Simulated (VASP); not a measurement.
# Ga2S3 (Imm2) in VASP: single point with LDA

Aim: the single point of Ga2S3 with LDA.

Everything below comes from runs of VASP 6.6.1. Logs are shortened: lines on timing, memory, paths and dates and some standing lists are left out, and cuts for length are marked.

## (1) Starting point

It takes space group Imm2 (No. 44, orthorhombic). The conventional cell has a = 3.673 Å, b = 11.141 Å, c = 5.346 Å, α = 90.00°, β = 90.00°, γ = 90.00°. Ga (site symmetry m) is surrounded by 4 S at 2.20 to 2.32 Å. Around S (site symmetry m) lie 3 Ga at 2.32 Å. Around S (site symmetry mm2) lie 2 Ga at 2.20 Å.

Measurements of this composition are mostly on another form, of space group No. 9.

## (2) Single point, LDA

File INCAR:

```
  ALGO = Fast
  EDIFF = 1E-6
  ENCUT = 520
  ISIF = 2
  ISMEAR = 0
  LASPH = True
  LCHARG = False
  LREAL = False
  LWAVE = False
  NBANDS = 30
  NELM = 100
  PREC = Accurate
  SIGMA = 0.1
```

File KPOINTS:

```
k-points
0
Gamma
  6 6 6
```

File POSCAR:

```
Ga2S3
1.0
   -1.8363377600      5.5706192800      2.6730524600
    1.8363377600     -5.5706192800      2.6730524600
    1.8363377600      5.5706192800     -2.6730524600
Ga S
2 3
Direct
    0.1664207900      0.0073656600      0.1590551300
    0.8483105300      0.0073656600      0.8409448700
    0.9074766600      0.2417238300      0.6657528300
    0.5759710000      0.2417238300      0.3342471700
    0.2518200300      0.2518200300      0.0000000000
```

Potentials or basis: VASP PAW LDA potentials, release 64 (Ga_d, S).

Command:

```bash
cat potpaw_LDA.64/Ga_d/POTCAR potpaw_LDA.64/S/POTCAR > POTCAR
mpirun -np 1 vasp_std > vasp.out
```

OUTCAR:

```text
EDIFF = 1E-6
   ENCUT = 520
   ISIF = 2
   ISMEAR = 0
   LASPH = True
   LREAL = False
   NELM = 100
   PREC = Accurate

 ion  position               nearest neighbor table
   1  0.166  0.007  0.159-   5 2.20   4 2.32   3 2.32   3 2.32
   2  0.848  0.007  0.841-   5 2.20   3 2.32   4 2.32   4 2.32
   3  0.907  0.242  0.666-   2 2.32   1 2.32   1 2.32
   4  0.576  0.242  0.334-   1 2.32   2 2.32   2 2.32
   5  0.252  0.252  0.000-   2 2.20   1 2.20

  LATTYP: Found a body centered orthorhombic cell.
 ALAT       =     3.6726755200
 B/A-ratio  =     1.4556431383
 C/A-ratio  =     3.0335482945

  Lattice vectors:

 A1 = (  -1.8363377600,   5.5706192800,  -2.6730524600)
 A2 = (   1.8363377600,   5.5706192800,   2.6730524600)
 A3 = (   1.8363377600,  -5.5706192800,  -2.6730524600)

Analysis of symmetry for initial positions (statically):
=====================================================================
 Subroutine PRICEL returns:
 Original cell was already a primitive cell.

 Routine SETGRP: Setting up the symmetry group for a
 body centered orthorhombic supercell.

 Subroutine GETGRP returns: Found  4 space group operations
 (whereof  4 operations were pure point group operations)
 out of a pool of  8 trial point group operations.

The static configuration has the point symmetry C_2v.

Analysis of symmetry for dynamics (positions and initial velocities):
=====================================================================
 Subroutine PRICEL returns:
 Original cell was already a primitive cell.

 Routine SETGRP: Setting up the symmetry group for a
 body centered orthorhombic supercell.

 Subroutine GETGRP returns: Found  4 space group operations
 (whereof  4 operations were pure point group operations)
 out of a pool of  8 trial point group operations.

The dynamic configuration has the point symmetry C_2v.

 Subroutine INISYM returns: Found  4 space group operations
 (whereof  4 operations are pure point group operations),
 and found     1 'primitive' translations

----------------------------------------------------------------------------------------

                                     Primitive cell

  volume of cell :     109.3764

  direct lattice vectors                    reciprocal lattice vectors
    -1.836337760  5.570619280  2.673052460     0.000000000  0.089756628  0.187052072
     1.836337760 -5.570619280  2.673052460     0.272281064  0.000000000  0.187052072
     1.836337760  5.570619280 -2.673052460     0.272281064  0.089756628  0.000000000

  length of vectors
     6.445862625  6.445862625  6.445862625     0.207472238  0.330341423  0.286693617

  position of ions in fractional coordinates (direct lattice)
     0.166420790  0.007365660  0.159055130
     0.848310530  0.007365660  0.840944870
     0.907476660  0.241723830  0.665752830
     0.575971000  0.241723830  0.334247170
     0.251820030  0.251820030  0.000000000

  ion indices of the primitive-cell ions
   primitive index   ion index
                 1           1
                 2           2
                 3           3
                 4           4
                 5           5

----------------------------------------------------------------------------------------

 KPOINTS: k-points

Automatic generation of k-mesh.
 Grid dimensions read from file:
 generate k-points for:    6    6    6

 Generating k-lattice:

  Cartesian coordinates                     Fractional coordinates (reciprocal lattice)
     0.000000000  0.014959438  0.031175345     0.166666667  0.000000000  0.000000000
     0.045380177  0.000000000  0.031175345     0.000000000  0.166666667  0.000000000
     0.045380177  0.014959438  0.000000000     0.000000000  0.000000000  0.166666667

  Length of vectors
     0.034578706  0.055056904  0.047782270

  Shift w.r.t. Gamma in fractional coordinates (k-lattice)
     0.000000000  0.000000000  0.000000000

 Subroutine IBZKPT returns following result:
 ===========================================

 Found     46 irreducible k-points:

 Following reciprocal coordinates:
            Coordinates               Weight
  0.000000  0.000000  0.000000      1.000000
  0.166667  0.000000  0.000000      4.000000
  0.333333  0.000000 -0.000000      4.000000
  0.500000 -0.000000  0.000000      2.000000
  0.000000  0.166667  0.000000      4.000000
  0.166667  0.166667 -0.000000      8.000000
[... 16 lines left out ...]
 -0.166667  0.166667  0.166667      2.000000
  0.166667  0.333333  0.166667      4.000000
 [... further k-points ...]
   k-points           NKPTS =     46   k-points in BZ     NKDIM =     46   number of bands    NBANDS=     30
   number of dos      NEDOS =    301   number of ions     NIONS =      5
   total plane-waves  NPLWV = 110592
   dimension x,y,z NGX =    48 NGY =   48 NGZ =   48
   dimension x,y,z NGXF=    96 NGYF=   96 NGZF=   96
   ions per type =               2   3
   NGX,Y,Z   is equivalent  to a cutoff of  12.38, 12.38, 12.38 a.u.
   NGXF,Y,Z  is equivalent  to a cutoff of  24.76, 24.76, 24.76 a.u.
 SYSTEM =  unknown system
   PREC   = accura    normal or accurate (medium, high low for compatibility)
   ISTART =      0    job   : 0-new  1-cont  2-samecut
   ICHARG =      2    charge: 1-file 2-atom 10-const
   ISPIN  =      1    spin polarized calculation?
   LNONCOLLINEAR =      F non collinear calculations
   LSORBIT =      F    spin-orbit coupling
   LASPH  =      T    aspherical Exc in radial PAW
   ENCUT  =  520.0 eV  38.22 Ry    6.18 a.u.  11.99 11.99 11.99*2*pi/ulx,y,z
   NELM   =    100;   NELMIN=  2; NELMDL= -5     # of ELM steps
   EDIFF  = 0.1E-05   stopping-criterion for ELM
   LREAL  =      F    real-space projection
   EDIFFG = 0.1E-04   stopping-criterion for IOM
   NSW    =      0    number of steps for IOM
   IBRION =     -1    ionic relax: 0-MD 1-quasi-New 2-CG
   NFREE  =      0    steps in history (QN), initial steepest desc. (CG)
   ISIF   =      2    stress and relaxation
   ISYM   =      2    0-nonsym 1-usesym 2-fastsym
   POTIM  = 0.5000    time-step for ionic-motion
   TEBEG  =    0.0;   TEEND  =   0.0 temperature during run
   PSTRESS=    0.0 pullay stress
   NELECT =      44.0000    total number of electrons
   NUPDOWN=      -1.0000    fix difference up-down
   EMIN   =  10.00;   EMAX   =-10.00  energy-range for DOS
   EFERMI =   0.00;   METHOD = LEGACY
   ISMEAR =     0;   SIGMA  =   0.10  broadening in eV -4-tet -1-fermi 0-gaus
   EFERMI_NEDOS =   21; number of points for ismear=-14 and -15
   IALGO  =     68    algorithm
   IMIX   =      4    mixing-type and parameters
     AMIX     =   0.40;   BMIX     =  1.00
     AMIX_MAG =   1.60;   BMIX_MAG =  1.00
  volume/ion in A,a.u.               =      21.88       147.62
  Fermi-wavevector in a.u.,A,eV,Ry     =   1.208513  2.283758 19.871349  1.460503
  Thomas-Fermi vector in A             =   2.344118
   LORBIT       =      0    0 simple, 1 ext, 2 COOP (PROOUT), +10 PAW based schemes
   GGA     = CA    functional components
   LHFCALC =     F    Hartree Fock is set to
   AEXX    =    0.0000 exact exchange contribution
   IVDW    =     0    specifies the selected vdW correction
   LEPSILON=     F    determine dielectric tensor
   LRPA    =     F    only Hartree local field effects (RPA)
 non-spin polarized calculation
 RMM-DIIS sequential band-by-band and
 Gauss-broadening in eV      SIGMA  =   0.10
  energy-cutoff  :      520.00
  volume of cell :      109.38
 maximum number of plane-waves:      2959
   NGX = 23   NGY = 23   NGZ = 23

 number of electron      44.0000009 magnetization

 Free energy of the ion-electron system (eV)
  ---------------------------------------------------
  ext. energy  EPLUGINS =         0.00000000
  ---------------------------------------------------
  free energy    TOTEN  =       -24.55236331 eV

  energy without entropy =      -24.55236331  energy(sigma->0) =      -24.55236331

 E-fermi :   3.9251     XC(G=0):  -9.7358

 val. band max:        3.4712128493   @ k =   0.5000   0.5000   0.5000
 cond. band min:       4.7499713900   @ k =   0.0000   0.0000   0.0000
 fundamental gap:      1.2787585407
 Fermi energy:         3.9250665075

 k-point     1 :       0.0000    0.0000    0.0000
  band No.  band energies     occupation
      1     -11.9319      2.00000
      2     -11.8941      2.00000
      3     -11.6997      2.00000
      4     -11.6995      2.00000
      5     -11.6954      2.00000
      6     -11.6622      2.00000
[... 22 lines left out ...]
     29      10.1196      0.00000
     30      10.8331      0.00000

 k-point     2 :       0.1667    0.0000    0.0000
  band No.  band energies     occupation
      1     -11.9261      2.00000
      2     -11.8963      2.00000
      3     -11.7248      2.00000
      4     -11.6978      2.00000
      5     -11.6969      2.00000
      6     -11.6655      2.00000
[... 22 lines left out ...]
     29       9.8783      0.00000
     30      10.3516      0.00000

 k-point     3 :       0.3333    0.0000   -0.0000
  band No.  band energies     occupation
      1     -11.9199      2.00000
      2     -11.8891      2.00000
      3     -11.7787      2.00000
      4     -11.6936      2.00000
      5     -11.6922      2.00000
      6     -11.6736      2.00000
[... 22 lines left out ...]
     29       9.8325      0.00000
     30       9.9997      0.00000

 k-point     4 :       0.5000   -0.0000    0.0000
  band No.  band energies     occupation
      1     -11.9211      2.00000
      2     -11.8727      2.00000
      3     -11.8108      2.00000
      4     -11.6920      2.00000
      5     -11.6845      2.00000
      6     -11.6826      2.00000
[... 22 lines left out ...]
     29       9.7760      0.00000
     30      10.1118      0.00000

 k-point     5 :       0.0000    0.1667    0.0000
  band No.  band energies     occupation
      1     -11.9276      2.00000
      2     -11.9001      2.00000
      3     -11.7678      2.00000
      4     -11.6917      2.00000
      5     -11.6913      2.00000
      6     -11.6646      2.00000
[... 22 lines left out ...]
     29       9.7079      0.00000
     30       9.8538      0.00000
[... 526 lines left out ...]
     29       9.9772      0.00000
     30      10.6806      0.00000

 k-point    22 :       0.3333    0.1667    0.1667
  band No.  band energies     occupation
      1     -11.9306      2.00000
      2     -11.9190      2.00000
      3     -11.8432      2.00000
      4     -11.6888      2.00000
      5     -11.6841      2.00000
      6     -11.6494      2.00000
[... 22 lines left out ...]
     29       9.8802      0.00000
     30      10.5362      0.00000

 k-point    23 :      -0.1667    0.1667    0.1667
  band No.  band energies     occupation
      1     -11.9400      2.00000
      2     -11.9168      2.00000
      3     -11.8195      2.00000
      4     -11.6794      2.00000
      5     -11.6748      2.00000
      6     -11.6503      2.00000
[... 22 lines left out ...]
     29       9.5508      0.00000
     30      10.7348      0.00000

 k-point    24 :       0.1667    0.3333    0.1667
  band No.  band energies     occupation
      1     -11.9426      2.00000
      2     -11.9341      2.00000
      3     -11.8469      2.00000
      4     -11.6880      2.00000
      5     -11.6810      2.00000
      6     -11.6363      2.00000
[... 22 lines left out ...]
     29       9.6893      0.00000
     30      10.3452      0.00000

 [... further k-points ...]

------------------------ aborting loop because EDIFF is reached ----------------------------------------

  FORCE on cell =-STRESS in cart. coord.  units (eV):
  Direction    XX          YY          ZZ          XY          YZ          ZX
  --------------------------------------------------------------------------------------
  -------------------------------------------------------------------------------------
  Total       -1.7095857     -1.6844108     -1.5781292      0.0000000      0.0000000      0.0000000
  in kB      -25.0425150    -24.6737462    -23.1169018      0.0000000      0.0000000      0.0000000
  external PRESSURE =     -24.2777210 kB  Pullay stress =       0.0000000 kB

 VOLUME and BASIS-vectors are now :
 -----------------------------------------------------------------------------
  energy-cutoff  :      520.00
  volume of cell :      109.38
      direct lattice vectors                 reciprocal lattice vectors
    -1.836337760  5.570619280  2.673052460     0.000000000  0.089756628  0.187052072
     1.836337760 -5.570619280  2.673052460     0.272281064  0.000000000  0.187052072
     1.836337760  5.570619280 -2.673052460     0.272281064  0.089756628  0.000000000

 POSITION                                       TOTAL-FORCE (eV/Angst)
 -----------------------------------------------------------------------------------
      0.00000      1.77207      0.03938         0.000000      0.036469      0.005510
      0.00000      9.36917      0.03938        -0.000000     -0.036469      0.005510
      0.00000      7.41731      1.29228        -0.000000      0.022934      0.011248
     -0.00000      3.72393      1.29228        -0.000000     -0.022934      0.011248
      0.00000      0.00000      1.34626        -0.000000      0.000000     -0.033516
 -----------------------------------------------------------------------------------
    total drift:                               -0.000001     -0.000003     -0.000411

  FREE ENERGIE OF THE ION-ELECTRON SYSTEM (eV)
  ---------------------------------------------------
  free  energy   TOTEN  =       -24.5523633142 eV

  energy  without entropy=      -24.5523633142  energy(sigma->0) =      -24.55236331
```

Wall time 3.3 min (1 thread of AMD EPYC 9R45 (Zen 5), shared host); peak memory 0.28 GiB.

What came out:

- Free energy: -24.5524 eV
- Pressure: -2.4 GPa
- Largest force: 0.037 eV/Å
- Band gap on the k mesh: 1.28 eV, indirect (least direct gap 1.41 eV)

Forces on the atoms (eV/Å):
```
Ga   0.000  0.036  0.006
Ga   0.000 -0.036  0.006
S    0.000  0.023  0.011
S    0.000 -0.023  0.011
S    0.000  0.000 -0.034
```

Stress tensor (GPa, compression positive):
```
-2.50  0.00  0.00
 0.00 -2.47  0.00
 0.00  0.00 -2.31
```

Levels at points of the mesh, in eV from the valence-band top:
| k point | band 20 | band 21 | band 22 | band 23 | band 24 | band 25 |
| --- | --- | --- | --- | --- | --- | --- |
| (0.00, 0.00, 0.00) | -1.09 | -1.01 | -0.13 | 1.28 | 2.44 | 3.99 |
| (0.50, 0.00, 0.00) | -2.08 | -1.62 | -0.25 | 1.79 | 2.52 | 3.74 |
| (0.00, 0.50, 0.00) | -2.04 | -1.60 | -1.30 | 2.07 | 3.06 | 4.36 |
| (0.50, 0.50, 0.00) | -2.56 | -2.13 | -1.88 | 2.23 | 2.35 | 3.20 |
| (0.50, 0.50, 0.50) | -2.04 | -1.96 | 0.00 | 2.01 | 2.26 | 2.32 |

A k mesh can miss the band edges. As with any semilocal functional, this LDA gap is likely too small.
